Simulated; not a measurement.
Crystal: TiClO.

```
Ti Cl O
1.0
     3.38000    0.00000    0.00000
     0.00000    3.79000    0.00000
     0.00000    0.00000    8.03000
Ti Cl O
2 2 2
Cartesian
  1.6900 0.0000 7.0503
  0.0000 1.8950 0.9797
  0.0000 0.0000 5.4604
  1.6900 1.8950 2.5696
  0.0000 0.0000 0.5220
  1.6900 1.8950 7.5080
```

Base run:

```yaml
Program: an electronic-structure code
Functional: BLYP
Potentials_or_basis: built-in PAW
Cutoff: 420 eV
Density_cutoff: 1680 eV
k_mesh: 8 × 7 × 4
Occupations: fermi-dirac, width 0.05 eV
Spin: no spin polarisation
```

Its results: band gap on the k mesh none (metal or under the smearing width); pressure 5.8 GPa; largest force 1.604 eV/Å.

**Question.** The run is repeated on the same cell with these changes: functional from BLYP to r2SCAN; cutoff from 420 eV to 500 eV; density cutoff from 1680 eV to 2000 eV. What comes out?

**Answer.** Band gap on the k mesh none (metal or under the smearing width); pressure 0.1 GPa; largest force 1.695 eV/Å.

Caveats: the cell's inner coordinates are idealised or old, which leaves forces on the atoms; semilocal functionals often make such compounds metallic where correlation or magnetic order opens a gap, which also shifts bond lengths; the PAW data sets come from PBE, with cores solved anew for the run's functional, which leaves a small shift of forces and pressure; the potentials were made for another functional, which shifts forces and pressure (some runs); this functional lacks dispersion, which binds the layers, so the pressure and a relaxed spacing across them are unreliable (some runs).

Not every run made on this cell is shown here.

Wall time of the runs with 6 atoms in the input: BLYP band structure, 31 s; r2SCAN band structure, 51 s. They ran on 2 threads of Intel Xeon at 2.5 GHz (Skylake/Cascade Lake). Launch command: `dft run input.yaml --threads 2 --pin off --max-ram 5632MiB --backend cpu --events-out ev --progress --plain --runs-dir out`. The times give a sense of scale, and aren't a controlled comparison. The hosts were shared, and the program was a development build.
